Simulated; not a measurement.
Input, command and steps of a relaxation.

```yaml
crystal:
  lattice:
    - [2.5483170259, 1.4712715209, 4.7072945667]
    - [-2.5483170259, 1.4712715209, 4.7072945667]
    - [0.0, -2.9425430418, 4.7072945667]
  atoms:
    - { symbol: Na, position: [0.5, 0.5, 0.5] }
    - { symbol: As, position: [0.0, 0.0, 0.0] }
    - { symbol: F, position: [0.34813051, 0.07607174, 0.79001228] }
    - { symbol: F, position: [0.79001228, 0.34813051, 0.07607174] }
    - { symbol: F, position: [0.07607174, 0.79001228, 0.34813051] }
    - { symbol: F, position: [0.65186949, 0.92392826, 0.20998772] }
    - { symbol: F, position: [0.20998772, 0.65186949, 0.92392826] }
    - { symbol: F, position: [0.92392826, 0.20998772, 0.65186949] }
basis:
  ecutwfc: 420
kpoints:
  mp_grid: { grid: [6, 6, 6] }
hamiltonian:
  xc: pbe
scf:
  occupations: { method: gaussian, width: 0.1 }
  lower_state_search: "off"
output:
  forces: true
  stress: true
  eigenvalues: true
relax:
  adjacent_minimum: "off"
  f_tol: 0.04
  max_steps: 70
  cell: { stress_tol: 0.4 }
```

```bash
dft run input.yaml --threads 1 --pin off --max-ram 2560MiB --backend cpu --events-out ev --progress --plain --runs-dir out
```

All numbers below come from an electronic-structure code, DFT PBE, scalar-relativistic, plane waves, PAW.

Of 8 frames 8 are shown, positions in Å and forces in eV/Å; the SCF threshold varies from step to step. Steps run on the plane waves of an earlier cell, with a Pulay correction in the pressure. The basis is chosen afresh for the last frame, the zero of the energies, and at times for earlier ones too; energy and pressure step there, also at an unchanged geometry. Here that happened at steps 5 (-7 meV/atom, 1.0 GPa), 8 (-5 meV/atom, 0.2 GPa); the frames before carry an error of that size.

```xyz
8
Lattice="2.5483 1.4713 4.7073 -2.5483 1.4713 4.7073 0.0000 -2.9425 4.7073" Properties=species:S:1:pos:R:3:forces:R:3 pbc="T T T" step=1 free_energy_over_end_meV_per_atom=17.53 pressure_GPa=5.15
Na    0.0000    0.0000    7.0609    0.0000    0.0000    0.0000
As    0.0000    0.0000    0.0000    0.0000    0.0000    0.0000
F     0.6933   -1.7005    5.7157    0.2344    0.3153    0.2770
F     1.1261    1.4507    5.7157   -0.3902    0.0454    0.2770
F    -1.8193    0.2499    5.7157    0.1558   -0.3606    0.2770
F    -0.6933    1.7005    8.4062   -0.2344   -0.3153   -0.2770
F    -1.1261   -1.4507    8.4062    0.3902   -0.0454   -0.2770
F     1.8193   -0.2499    8.4062   -0.1558    0.3606   -0.2770
8
Lattice="2.6007 1.5015 4.7571 -2.6007 1.5015 4.7571 0.0000 -3.0031 4.7571" Properties=species:S:1:pos:R:3:forces:R:3 pbc="T T T" step=2 free_energy_over_end_meV_per_atom=10.97 pressure_GPa=2.03
Na    0.0000    0.0000    7.1356    0.0000    0.0000    0.0000
As    0.0000    0.0000    0.0000    0.0000    0.0000    0.0000
F     0.6636   -1.7355    5.7728    0.1081    0.1406    0.1132
F     1.1711    1.4425    5.7728   -0.1758    0.0233    0.1132
F    -1.8348    0.2930    5.7728    0.0677   -0.1639    0.1132
F    -0.6636    1.7355    8.4984   -0.1081   -0.1406   -0.1132
F    -1.1711   -1.4425    8.4984    0.1758   -0.0233   -0.1132
F     1.8348   -0.2930    8.4984   -0.0677    0.1639   -0.1132
8
Lattice="2.6264 1.5164 4.7913 -2.6264 1.5164 4.7913 0.0000 -3.0328 4.7913" Properties=species:S:1:pos:R:3:forces:R:3 pbc="T T T" step=3 free_energy_over_end_meV_per_atom=10.83 pressure_GPa=0.12
Na    0.0000    0.0000    7.1869    0.0000    0.0000    0.0000
As    0.0000    0.0000    0.0000    0.0000    0.0000    0.0000
F     0.6549   -1.7525    5.8112    0.0188   -0.0013    0.0047
F     1.1903    1.4434    5.8112   -0.0083    0.0169    0.0047
F    -1.8452    0.3091    5.8112   -0.0105   -0.0156    0.0047
F    -0.6549    1.7525    8.5625   -0.0188    0.0013   -0.0047
F    -1.1903   -1.4434    8.5625    0.0083   -0.0169   -0.0047
F     1.8452   -0.3091    8.5625    0.0105    0.0156   -0.0047
8
Lattice="2.6234 1.5146 4.7930 -2.6234 1.5146 4.7930 0.0000 -3.0293 4.7930" Properties=species:S:1:pos:R:3:forces:R:3 pbc="T T T" step=4 free_energy_over_end_meV_per_atom=10.60 pressure_GPa=0.05
Na    0.0000    0.0000    7.1894    0.0000    0.0000    0.0000
As    0.0000    0.0000    0.0000    0.0000    0.0000    0.0000
F     0.6648   -1.7538    5.8136    0.0100   -0.0075   -0.0039
F     1.1864    1.4526    5.8136    0.0015    0.0124   -0.0039
F    -1.8512    0.3011    5.8136   -0.0115   -0.0049   -0.0039
F    -0.6648    1.7538    8.5653   -0.0100    0.0075    0.0039
F    -1.1864   -1.4526    8.5653   -0.0015   -0.0124    0.0039
F     1.8512   -0.3011    8.5653    0.0115    0.0049    0.0039
8
Lattice="2.6234 1.5146 4.7930 -2.6234 1.5146 4.7930 0.0000 -3.0293 4.7930" Properties=species:S:1:pos:R:3:forces:R:3 pbc="T T T" step=5 free_energy_over_end_meV_per_atom=3.28 pressure_GPa=1.03
Na    0.0000    0.0000    7.1894    0.0000    0.0000    0.0000
As    0.0000    0.0000    0.0000    0.0000    0.0000    0.0000
F     0.6648   -1.7538    5.8136    0.0116   -0.0047   -0.0013
F     1.1864    1.4526    5.8136   -0.0018    0.0124   -0.0013
F    -1.8512    0.3011    5.8136   -0.0098   -0.0077   -0.0013
F    -0.6648    1.7538    8.5653   -0.0116    0.0047    0.0013
F    -1.1864   -1.4526    8.5653    0.0018   -0.0124    0.0013
F     1.8512   -0.3011    8.5653    0.0098    0.0077    0.0013
8
Lattice="2.6582 1.5347 4.8145 -2.6582 1.5347 4.8145 0.0000 -3.0694 4.8145" Properties=species:S:1:pos:R:3:forces:R:3 pbc="T T T" step=6 free_energy_over_end_meV_per_atom=3.39 pressure_GPa=0.45
Na    0.0000    0.0000    7.2218    0.0000    0.0000    0.0000
As    0.0000    0.0000    0.0000    0.0000    0.0000    0.0000
F     0.6397   -1.7803    5.8356    0.0032    0.0064    0.0012
F     1.2219    1.4441    5.8356   -0.0071   -0.0004    0.0012
F    -1.8616    0.3362    5.8356    0.0039   -0.0060    0.0012
F    -0.6397    1.7803    8.6079   -0.0032   -0.0064   -0.0012
F    -1.2219   -1.4441    8.6079    0.0071    0.0004   -0.0012
F     1.8616   -0.3362    8.6079   -0.0039    0.0060   -0.0012
8
Lattice="2.6942 1.5555 4.8297 -2.6942 1.5555 4.8297 0.0000 -3.1110 4.8297" Properties=species:S:1:pos:R:3:forces:R:3 pbc="T T T" step=7 free_energy_over_end_meV_per_atom=5.43 pressure_GPa=-0.08
Na    0.0000    0.0000    7.2446    0.0000    0.0000    0.0000
As    0.0000    0.0000    0.0000    0.0000    0.0000    0.0000
F     0.5988   -1.8003    5.8504   -0.0080   -0.0136   -0.0051
F     1.2597    1.4187    5.8504    0.0158   -0.0001   -0.0051
F    -1.8585    0.3815    5.8504   -0.0078    0.0137   -0.0051
F    -0.5988    1.8003    8.6388    0.0080    0.0136    0.0051
F    -1.2597   -1.4187    8.6388   -0.0158    0.0001    0.0051
F     1.8585   -0.3815    8.6388    0.0078   -0.0137    0.0051
8
Lattice="2.6942 1.5555 4.8297 -2.6942 1.5555 4.8297 0.0000 -3.1110 4.8297" Properties=species:S:1:pos:R:3:forces:R:3 pbc="T T T" step=8 free_energy_over_end_meV_per_atom=0.00 pressure_GPa=0.16
Na    0.0000    0.0000    7.2446    0.0000    0.0000    0.0000
As    0.0000    0.0000    0.0000    0.0000    0.0000    0.0000
F     0.5988   -1.8003    5.8504   -0.0069   -0.0114   -0.0031
F     1.2597    1.4187    5.8504    0.0133   -0.0003   -0.0031
F    -1.8585    0.3815    5.8504   -0.0064    0.0117   -0.0031
F    -0.5988    1.8003    8.6388    0.0069    0.0114    0.0031
F    -1.2597   -1.4187    8.6388   -0.0133    0.0003    0.0031
F     1.8585   -0.3815    8.6388    0.0064   -0.0117    0.0031
```

It took 2.6 min on 1 thread of Arm Neoverse N1, on a shared host, peak memory 0.47 GiB.

The k mesh is coarse.